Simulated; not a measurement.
**Two runs on TaPbSe₂**

The geometry is COD entry 1537921, unchecked; take it as a test cell.

First run: DFT, PBE, all-electron PAW with datasets made for the crystal, scalar-relativistic.

Command: `dft run input.yaml --threads 1 --pin off --max-ram 3072MiB --backend cpu --events-out ev --progress --plain --runs-dir out` The run took about 170 s on 1 thread of a shared machine.

```yaml
crystal:
  lattice:
    - [3.4400011306, 0.0, 0.0]
    - [-1.7200005653, 2.9791283681, 0.0]
    - [0.0, 0.0, 9.35]
  atoms:
    - { symbol: Ta, position: [0.0, 0.0, 0.5] }
    - { symbol: Pb, position: [0.6666666667, 0.3333333333, 0.0] }
    - { symbol: Se, position: [0.6666666667, 0.3333333333, 0.31] }
    - { symbol: Se, position: [0.6666666667, 0.3333333333, 0.69] }
kpoints:
  mp_grid: { grid: [9, 9, 3] }
  band_path:
    path:
      - [0.0, 0.0, 0.0]
      - [0.5, 0.0, 0.0]
      - [0.3333333333, 0.3333333333, 0.0]
      - [0.0, 0.0, 0.0]
      - [0.0, 0.0, 0.5]
      - [0.5, 0.0, 0.5]
      - [0.3333333333, 0.3333333333, 0.5]
      - [0.0, 0.0, 0.5]
      - [0.5, 0.0, 0.5]
    npoints: 8
scf:
  occupations: { method: fermi_dirac, width: 0.01 }
hamiltonian:
  xc: pbe
  pseudopotentials: { kind: all_electron, datasets: crystal }
output:
  forces: true
  stress: true
  eigenvalues: true
  efg: { contact_densities: true }
```

Result: converged; pressure -0.76 GPa; largest force 1.692 eV/Å; 11 SCF iterations.

Spin polarisation is left out, and whether a magnetic state lies lower isn't shown here.

No spin–orbit coupling, which matters for the heavy atoms here.

The input is then changed:

```diff
@@ -28,4 +28,5 @@
   xc: pbe
   pseudopotentials: { kind: all_electron, datasets: crystal }
+  dispersion: d4
 output:
   forces: true
```

(1) Predict the outcome of the changed run.

## Answers

(1) It converged; pressure -3.28 GPa; largest force 1.706 eV/Å; 11 SCF iterations.
